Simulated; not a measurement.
# Zr3N4 polymorphs, one row open

The calculation used DFT PBE, scalar-relativistic, plane waves, PAW. Settings: cutoff 420 eV, Γ-centred meshes spaced at most about 0.3 Å⁻¹, and about 0.25 Å⁻¹ or finer for metals (2π included), Gaussian smearing. No spin polarisation.

All energies are static (0 K, no zero-point motion). Rows are sorted by volume; energies count from the lowest form computed. Coordination counts N atoms around Zr (those within 1.25 times the shortest such distance or 1.15 times the sum of covalent radii; a plus sign parts nearer from farther groups; a slash parts the counts of unlike sites). The table shows 5 of 7 forms computed.

| row | form | source | atoms | coordination | V (Å³/atom) | gap on mesh (eV) | ΔE (meV/atom) |
| --- | --- | --- | --- | --- | --- | --- | --- |
| 1 | I-43d | COD | 14 | Zr 4+4 | 11.1 | 0.70 | 51 |
| 2 | Pnma | Materials Project | 28 | Zr 3+3/6/4+2+1 | 12.5 | 1.08 | 0 |
| 3 | Pm-3m | invented | 7 | Zr 6 | 13.0 | 0 | 300 |
| 4 | P6_3/m | invented | 14 | Zr 4 | 17.3 | 2.18 | ? |
| 5 | P-43m | invented | 7 | Zr 4 | 17.3 | 2.06 | 359 |

The cell of row 4:

```cif
data_structure
_symmetry_space_group_name_H-M 'P 1'
_symmetry_Int_Tables_number 1
_cell_length_a 8.8036
_cell_length_b 8.8036
_cell_length_c 3.6061
_cell_angle_alpha 90.000
_cell_angle_beta 90.000
_cell_angle_gamma 120.000
_cell_volume 242.04
loop_
_atom_site_label
_atom_site_type_symbol
_atom_site_fract_x
_atom_site_fract_y
_atom_site_fract_z
_atom_site_occupancy
Zr1 Zr 0.84980 0.25546 0.75000 1
Zr2 Zr 0.59434 0.84980 0.25000 1
Zr3 Zr 0.25546 0.40566 0.25000 1
Zr4 Zr 0.74454 0.59434 0.75000 1
Zr5 Zr 0.40566 0.15020 0.75000 1
Zr6 Zr 0.15020 0.74454 0.25000 1
N1 N 0.66667 0.33333 0.75000 1
N2 N 0.33333 0.66667 0.25000 1
N3 N 0.67407 0.98874 0.75000 1
N4 N 0.68533 0.67407 0.25000 1
N5 N 0.98874 0.31467 0.25000 1
N6 N 0.01125 0.68533 0.75000 1
N7 N 0.32593 0.01125 0.25000 1
N8 N 0.31467 0.32593 0.75000 1
```

Question: Estimate the missing energy, and say where the row ranks.

Answer: 121 meV/atom, which puts it above row 1 and below row 3. Counting N atoms around Zr, row 4 has Zr 4 and the lowest form (row 2) has Zr 3+3/6/4+2+1.

The Crystallography Open Database (COD) lists a cell that the form in I-43d (No. 220) matches; that form lies 51 meV/atom higher at this level, which the functional's error, temperature or pressure may reverse in nature.

Kohn–Sham gaps at this level usually fall short of measured ones. Cells relaxed within their symmetry can be saddle points. Some types were kept out of the candidates beforehand, so the set may lack a known form.
